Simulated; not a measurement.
# Run record: Nb5GaSn2

Nb5GaSn2 is taken as a measured crystal structure (space group I4/mcm), 16 atoms in the cell. Source: COD entry 2020043; it may be a high-temperature, high-pressure or metastable form.

Computed with DFT, PBE, PAW, plane waves, scalar-relativistic.

The input:

```yaml
crystal:
  lattice:
    - [-5.293, 5.293, 2.5885]
    - [5.293, -5.293, 2.5885]
    - [5.293, 5.293, -2.5885]
  atoms:
    - { symbol: Sn, position: [0.168, 0.668, 0.836] }
    - { symbol: Sn, position: [0.668, 0.832, 0.5] }
    - { symbol: Sn, position: [0.832, 0.332, 0.164] }
    - { symbol: Sn, position: [0.332, 0.168, 0.5] }
    - { symbol: Ga, position: [0.75, 0.75, 0.0] }
    - { symbol: Ga, position: [0.25, 0.25, 0.0] }
    - { symbol: Nb, position: [0.25, 0.75, 0.5] }
    - { symbol: Nb, position: [0.75, 0.25, 0.5] }
    - { symbol: Nb, position: [0.7204, 0.5724, 0.2928] }
    - { symbol: Nb, position: [0.5724, 0.2796, 0.852] }
    - { symbol: Nb, position: [0.2796, 0.4276, 0.7072] }
    - { symbol: Nb, position: [0.4276, 0.7204, 0.148] }
    - { symbol: Nb, position: [0.7796, 0.0724, 0.852] }
    - { symbol: Nb, position: [0.9276, 0.7796, 0.7072] }
    - { symbol: Nb, position: [0.2204, 0.9276, 0.148] }
    - { symbol: Nb, position: [0.0724, 0.2204, 0.2928] }
hamiltonian:
  xc: pbe
  pseudopotentials: { kind: paw }
basis:
  ecutwfc: 420
kpoints:
  mp_grid: { grid: [4, 4, 2] }
scf:
  occupations: { method: fermi_dirac, width: 0.1 }
  lower_state_search: "off"
  algorithm: density_mixing
  max_iter: 100
  mixing: { algorithm: anderson, beta: 1.0, globalisation: backtrack }
output:
  forces: true
  stress: true
```

Launched as:
```sh
dft run input.yaml --threads 2 --pin off --max-ram 5120MiB --backend cpu --events-out ev --progress --plain --runs-dir out
```

What the program printed (shortened):

```
Warning: crystal.symmetry: narrowed to the stabiliser of the k-point mesh — unitary ops 16 → 4; excluded 12 operations that carry a point of the 4×4×2 mesh (shift [0, 0, 0]) off the mesh (the run samples exactly the mesh kpoints.mp_grid names, as under crystal.symmetry.detect: false, and its converged state has the mesh's symmetry, not the crystal's; [...]
Pseudopotentials: kind: paw
Pseudopotential: Sn, paw, valence charge 14, recommended cutoff 420 eV (normal), Sn.paw
Pseudopotential: Ga, paw, valence charge 13, recommended cutoff 420 eV (normal), Ga.paw
Pseudopotential: Nb, paw, valence charge 13, recommended cutoff 420 eV (normal), Nb.paw
Functional definition: PBE
Crystal: 16 atoms, lattice volume = 290.076 Å³
Basis set: ecut = 420 eV, 5673 PW (Γ), exchange–correlation on 108×108×108 points (8 copies of the dense FFT grid, shifted against one another)
Bands: 122, of which v1, the nominal top of the filled ones, is band 106 counted from 1 (105 counted from 0)
Symmetry: 4 space group operations
k-points: 14 of 32
Non-local potential: Sn, projectors of the file, l = 0: 2, l = 1: 2, l = 2: 2, l = 3: 2
Non-local potential: Ga, projectors of the file, l = 0: 2, l = 1: 2, l = 2: 3, l = 3: 1
Non-local potential: Nb, projectors of the file, l = 0: 3, l = 1: 2, l = 2: 2, l = 3: 1
Initial density: superposition of atomic densities (neutral atoms: chi_scale 0, normalization atom), corrected by the library's trained network
Initial wavefunctions: pseudopotential atomic-orbital guess
Functional: x = pbe(κ = 0.804, μ = 0.2195149727645171), c = pbe(β = 0.06672455060314922)
iter 1 solved again at ethr=1.66e-5 eV; its pass at ethr=3.10e-3 eV (dr2=1.17e-1 eV) is discarded
SCF iter   1: F=—  HF=-77189.621931 eV  |F-HF|=—  |Δ(HF+E_count)|=         —  Δρ=4.05e-3  dr2=1.11e-1  ethr=1.66e-5  ⟨swp⟩=2.0  Hψ=8416  notcnv=0
preconditioner: auto → Kerker (q_TF=auto, 2.589 Å⁻¹)  [metal: Δε(μ)=0.083 eV  Ē_g=11.601 eV  σ=0.100 eV  W_gap=0.20  n_scr=86 (ndim 8)  ℏωp=25.0 eV  f_vac=0.000  D(μ)=10.13/eV (n_scr^D=74)]
SCF iter   2: F=-77189.512767 eV  HF=-77189.622047 eV  |F-HF|=1.09e-1  |Δ(HF+E_count)|=   1.17e-4  Δρ=3.14e-3  dr2=1.16e-1  ethr=1.57e-5  ⟨swp⟩=2.0  Hψ=3249  notcnv=0  κ⁻¹=1.0e0(r=1)
SCF iter   3: F=-77189.609982 eV  HF=-77189.613573 eV  |F-HF|=3.59e-3  |Δ(HF+E_count)|=   8.47e-3  Δρ=6.65e-4  dr2=4.12e-3  ethr=1.57e-5  ⟨swp⟩=2.0  Hψ=2869  notcnv=0  κ⁻¹=6.5e-2(r=2)
SCF iter   4: F=-77189.613129 eV  HF=-77189.613346 eV  |F-HF|=2.16e-4  |Δ(HF+E_count)|=   2.27e-4  Δρ=1.71e-4  dr2=2.46e-4  ethr=5.83e-7  ⟨swp⟩=2.0  Hψ=2153  notcnv=0  κ⁻¹=3.7e-3(r=3)
SCF iter   5: F=-77189.613277 eV  HF=-77189.613330 eV  |F-HF|=5.27e-5  |Δ(HF+E_count)|=   1.60e-5  Δρ=7.71e-5  dr2=5.93e-5  ethr=3.48e-8  ⟨swp⟩=2.0  Hψ=2228  notcnv=0  κ⁻¹=7.6e-4(r=4)
SCF iter   6: F=-77189.613325 eV  HF=-77189.613326 eV  |F-HF|=9.43e-7  |Δ(HF+E_count)|=   3.97e-6  Δρ=1.19e-5  dr2=1.14e-6  ethr=8.39e-9  ⟨swp⟩=2.0  Hψ=2161  notcnv=0  κ⁻¹=1.2e-5(r=5)
SCF iter   7: F=-77189.613325 eV  HF=-77189.613326 eV  |F-HF|=4.76e-8  |Δ(HF+E_count)|=   5.30e-8  Δρ=2.38e-6  dr2=3.23e-8  ethr=1.42e-11  ⟨swp⟩=3.0  Hψ=6539  notcnv=0
SCF 1 converged in 7 iterations: F = -77189.613325 eV  dr2 = 3.23e-8
  greatest PAW one-centre occupation: 0.998 electrons in one spin orbital (limit 2), on the Nb atom at site 7 (counted from 0), in its partial waves of l = 0
SCF converged after 7 iterations
Stability not checked: this state was not tested for a lower state beside it, because the mixer in use, unlike msr1, does not test its closes by its own steps (another_mixer; see scf.mixing.algorithm and scf.lower_state_search)
Free energy (F): -77189.613325 eV
Harris-Foulkes:  -77189.613326 eV  (|F-HF|=4.76e-8)
Internal energy: -77189.265730 eV  (E = F + TS)
E sigma→0 (E₀):  -77189.439528 eV
Entropy (-TS):   -0.347596 eV (-21.725 meV/atom)
Fermi energy:    16.843999 eV
--- Per-component energies (eV) ---
  E_band       = -730.289571
  E_kinetic    = 4936.702909
  E_local      = -12844.883870  (includes V_loc(G=0)·N_el)
  E_nonlocal   = 1916.819766
  E_hartree    = 5614.584331
  E_xc         = -3429.317036
  E_vxc        = -2639.082274  (∫ρ·V_xc dr)
  E_paw        = -51264.725158  (= ΣΔE_a)
  E_vpaw       = -3329.012782  (= ΣTr[D̂ρ^β])
  E_aug_tail   = -0.000163  (compensation charges beyond the density's cutoff)
  E_ewald      = -22118.446508
  E_smearing   = -0.347596  (= −TS)
  E_closure    = -0.000000  (closes the sum)
  Σ components = -77189.613325   (vs F -77189.613325, Δ=0.00e0)
--- Forces (eV/Å), atoms counted from 1 ---
  atom   1  Sn     0.10639148     0.10639148    -0.01247402
  atom   2  Sn    -0.08980742     0.08980742     0.00000000
  atom   3  Sn    -0.10639148    -0.10639148     0.01247402
  atom   4  Sn     0.08980742    -0.08980742     0.00000000
  atom   5  Ga    -0.01448494     0.01448494     0.00000000
  atom   6  Ga     0.01448494    -0.01448494     0.00000000
  atom   7  Nb    -0.01299355    -0.01299355     0.04878981
  atom   8  Nb     0.01299355     0.01299355    -0.04878981
  atom   9  Nb    -0.13393039    -0.18230318     0.09826230
  atom  10  Nb     0.15579345    -0.09413881     0.05815750
  atom  11  Nb     0.13393039     0.18230318    -0.09826230
  atom  12  Nb    -0.15579345     0.09413881    -0.05815750
  atom  13  Nb    -0.09413881     0.15579345     0.05815750
  atom  14  Nb     0.18230318     0.13393039    -0.09826230
  atom  15  Nb     0.09413881    -0.15579345    -0.05815750
  atom  16  Nb    -0.18230318    -0.13393039     0.09826230
  max |Σ_I F_I| component: 5.55e-17 eV/Å
--- Stress (GPa, compression-positive) ---
        4.607788       0.071666      -0.108542
        0.071666       4.607788      -0.108542
       -0.108542      -0.108542       3.175520
  P = ⅓ Tr σ = 4.1304 GPa (41.304 kbar)
```

The mesh has less symmetry than the lattice, which lowers the symmetry of the run.

The run took 18 s on 2 threads of Arm Neoverse V2 (shared host), peak memory 0.94 GiB.
